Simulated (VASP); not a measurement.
CrTe:

```
CELL_PARAMETERS angstrom
3.98100 0.00000 0.00000
-1.99050 3.44765 0.00000
0.00000 0.00000 6.21100
ATOMIC_POSITIONS crystal
Te 0.66667 0.33333 0.75000
Te 0.33333 0.66667 0.25000
Cr 0.00000 0.00000 0.50000
Cr 0.00000 0.00000 0.00000
```

```yaml
Program: VASP 6.6.1
Task: single point
Functional: PBE
Potentials_or_basis: VASP PAW PBE potentials, release 64 (Te, Cr_pv)
Cutoff: 520 eV
k_mesh: 8 × 8 × 5
Occupations: fermi-dirac, width 0.05 eV
Spin: collinear spin, ferromagnetic start
Starting_moments: "[0.0, 0.0, 3.0, 3.0] μB"
```

On this cell: pressure 3.8 GPa; largest force under 0.003 eV/Å; net moment 7.10 μB per cell; site moments Te -0.10; Cr +3.36 μB; band gap on the k mesh none (metal or under the smearing width).

The same run follows on a disturbed copy (atoms moved at random, drawn with an rms of 0.05 Å):

```
CELL_PARAMETERS angstrom
3.98100 0.00000 0.00000
-1.99050 3.44765 0.00000
0.00000 0.00000 6.21100
ATOMIC_POSITIONS crystal
Te 0.68196 0.34447 0.74856
Te 0.34381 0.66357 0.24734
Cr 0.01092 0.00912 0.48965
Cr 0.00352 0.99852 0.99893
```

Question: What does the disturbed cell give?

Answer: The energy (extrapolated to zero smearing) moves by +4.7 meV/atom; pressure 3.9 GPa; largest force 0.391 eV/Å; net moment 7.09 μB per cell; site moments Te -0.10; Cr +3.36, +3.35 μB; band gap on the k mesh none (metal or under the smearing width).

Forces on the atoms (eV/Å):
```
Te  -0.082 -0.181 -0.133
Te  -0.161  0.190 -0.090
Cr   0.102 -0.109  0.361
Cr   0.141  0.100 -0.139
```

Stress tensor (GPa, compression positive):
```
 4.27  0.11  0.00
 0.11  5.14 -0.03
 0.00 -0.03  2.21
```

Caveats: only a ferromagnetic start was run, and an antiferromagnetic order may lie lower in energy.

Time and hardware: of two timed runs behind this (PBE single point; inputs of 4 atoms), the shorter took 2.8 min of wall time and the longer 15 min, on one MPI rank of Intel Xeon Platinum 8375C (Ice Lake). Launch command: `mpirun -np 1 vasp_std > vasp.out`. The hosts were shared, so the times are rough.
